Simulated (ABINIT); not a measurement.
Crystal: Mg5Se.

```
CELL_PARAMETERS angstrom
5.42047 -1.72051 0.00000
5.42047 1.72051 0.00000
-2.39049 0.00000 7.55143
ATOMIC_POSITIONS crystal
Se 0.58323 0.58323 0.70353
Mg 0.27959 0.27959 0.67299
Mg 0.95013 0.95013 0.45440
Mg 0.65687 0.65687 0.29167
Mg 0.33964 0.33964 0.10467
Mg 0.02386 0.02386 0.93941
```

The cell comes from a database or a generator and needn't be the stable form of this composition.

| Quantity | Value |
| --- | --- |
| Program | ABINIT 10.8.3 (patched build) |
| Task | single point |
| Functional | PBE |
| Potentials or basis | JTH PAW PBE v2.0 |
| Cutoff | 517 eV |
| k mesh | 8 × 8 × 4 |
| Occupations | fermi-dirac, width 0.05 eV |
| Spin | no spin polarisation |

On this cell: pressure -0.3 GPa; largest force 0.055 eV/Å; band gap on the k mesh none (metal or under the smearing width).

The same run follows on a disturbed copy (atoms moved at random, drawn with an rms of 0.05 Å):

```
CELL_PARAMETERS angstrom
5.42047 -1.72051 0.00000
5.42047 1.72051 0.00000
-2.39049 0.00000 7.55143
ATOMIC_POSITIONS crystal
Se 0.57849 0.57759 0.70673
Mg 0.28275 0.28379 0.67318
Mg 0.95824 0.94095 0.44737
Mg 0.65552 0.66154 0.29073
Mg 0.33661 0.34038 0.10963
Mg 0.00178 0.03747 0.94163
```

Q: What changes?

A: The energy (extrapolated to zero smearing) moves by +4.8 meV/atom; pressure -0.4 GPa; largest force 0.320 eV/Å; band gap on the k mesh none (metal or under the smearing width).

Forces on the atoms (eV/Å):
```
Se   0.106  0.025 -0.115
Mg  -0.172  0.012 -0.027
Mg   0.115  0.071  0.290
Mg  -0.074  0.004  0.069
Mg  -0.012  0.004 -0.180
Mg   0.037 -0.116 -0.038
```

Stress tensor (GPa, compression positive):
```
-1.11 -0.01  0.14
-0.01  0.41 -0.12
 0.14 -0.12 -0.57
```

Cost: of two timed runs behind this (PBE single point; inputs of 6 atoms), the shorter took 2.2 min of wall time and the longer 3.7 min, on 4 MPI ranks of Arm Neoverse V2. Launch command: `mpirun --bind-to none -np 4 abinit run.abi > log 2>&1`. The hosts were shared, so the times are rough.
